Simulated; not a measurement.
# How YSb stores the work of compression

Level of theory: DFT PBEsol, scalar-relativistic, plane waves, PAW. (420 eV cutoff, 12×12×12 k-mesh, Gaussian smearing of 0.10 eV, no spin polarisation)

Reference structure (relaxed):

```
CELL_PARAMETERS angstrom
0.00000 3.05851 3.05851
3.05851 0.00000 3.05851
3.05851 3.05851 0.00000
ATOMIC_POSITIONS crystal
Y 0.50000 0.50000 0.50000
Sb 0.00000 0.00000 0.00000
```

Cell and atoms were relaxed at each target pressure within the start's symmetry (Fm-3m), at zero temperature; other phases can be more stable under pressure. H = E + PV with P the target; E is the free energy at the smearing used, whose derivative the pressure is, per atom and counted from zero pressure. The mesh named is that at zero pressure; some other pressures ran on another.

```tsv
P (GPa)	V (Å³/atom)	E − E0 (meV)	H − H0 (meV)
0	28.611	0.0	0.0
3	27.439	10.5	524.3
8	25.887	62.6	1355.2
15	24.261	177.5	2448.9
30	21.866	505.7	4599.9
60	19.010	1282.7	8401.7
```

Q: Thermodynamics gives dH/dP = V along a relaxed path. Integrate V over P by the trapezoid rule and compare with the computed enthalpies.

A: With 1 eV/Å³ = 160.22 GPa, each step adds the mean volume times ΔP / 160.22:
```csv
P (GPa),∫V dP (meV),H − H0 (meV),difference (meV)
3,524.8,524.3,0.5
8,1356.8,1355.2,1.7
15,2452.3,2448.9,3.5
30,4611.6,4599.9,11.7
60,8438.4,8401.7,36.7
```

V(P) curves upward, so the trapezoid rule runs high; integrating a smooth curve through the same points (P as a polynomial of degree 4 in ln V) puts that excess at about 37.1 meV at 60 GPa, against the 36.7 meV found.

Q: At 60 GPa, how much of the enthalpy change is stored energy and how much is the PV term?

A: E rises by 1283 meV/atom and PV is 60 × 19.010 / 160.22 = 7119 meV/atom, so PV makes 85 % of ΔH. So between rival structures at high pressure a small difference in volume can outweigh the difference in energy: 1 % of this volume is worth 71.2 meV/atom at this pressure.

Q: What bulk modulus do the lowest pressures give?

A: From the pressures that the runs reached, -3.03 GPa (30.110 Å³) and 2.98 GPa (27.439 Å³), B = −ΔP/Δln V = 6.01 / 0.0929 = 65 GPa, a mean over that range.

Cost: 7 of the runs behind this (inputs of 2 atoms) took 11 to 23 s of wall time each (median 13 s), on one thread of Arm Neoverse V2. Of these: PBEsol cell relaxation, 16 s. Launch command: `dft run input.yaml --threads 1 --pin off --max-ram 2560MiB --backend cpu --events-out ev --progress --plain --runs-dir out`. The hosts were shared, so the times are rough. The program was a development build.
